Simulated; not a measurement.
# SrSiNi under strain

All numbers below come from DFT PBE, scalar-relativistic, plane waves, PAW. (420 eV cutoff, 12×12×10 k-mesh, Gaussian smearing of 0.10 eV, no spin polarisation)

The relaxed crystal:

```xyz
3
Lattice="3.9989 0.0000 0.0000 -1.9995 3.4632 0.0000 0.0000 0.0000 4.7224" Properties=species:S:1:pos:R:3 pbc="T T T"
Sr    0.0000    0.0000    0.0000
Si    0.0000    2.3088    2.3612
Ni    1.9995    1.1544    2.3612
```

Deformation: biaxial strain in the a-b plane, with the length and tilt of c and the atoms relaxed, all within the symmetry that the strain leaves. Energies are extrapolated to zero smearing.

```csv
strain (%),ΔE (meV/atom),a (Å),b (Å),c (Å)
-3.0,19.4,3.879,3.879,4.844
-2.0,8.3,3.919,3.919,4.807
-1.0,2.0,3.959,3.959,4.765
+0.0,0.0,3.999,3.999,4.722
+1.0,1.8,4.039,4.039,4.680
+2.0,7.2,4.079,4.079,4.639
+3.0,16.1,4.119,4.119,4.593
```

Question: What stiffness (1/V) d²E/dε² at zero strain does a cubic fit over all points give?

Answer: A cubic fit gives (1/V) d²E/dε² = 291 GPa at zero strain (twice the biaxial modulus).

Question: How does the free axis c answer a small strain?

Answer: Between the innermost points its strain is -0.90 times the applied one.

Wall times with 3 atoms in the input, where recorded: PBE single point, 31 s; PBE cell relaxation (6 runs), 82 s to 1.9 min each. They ran on one thread (processor not recorded). The times give a sense of scale, and aren't a controlled comparison. The program was a development build.
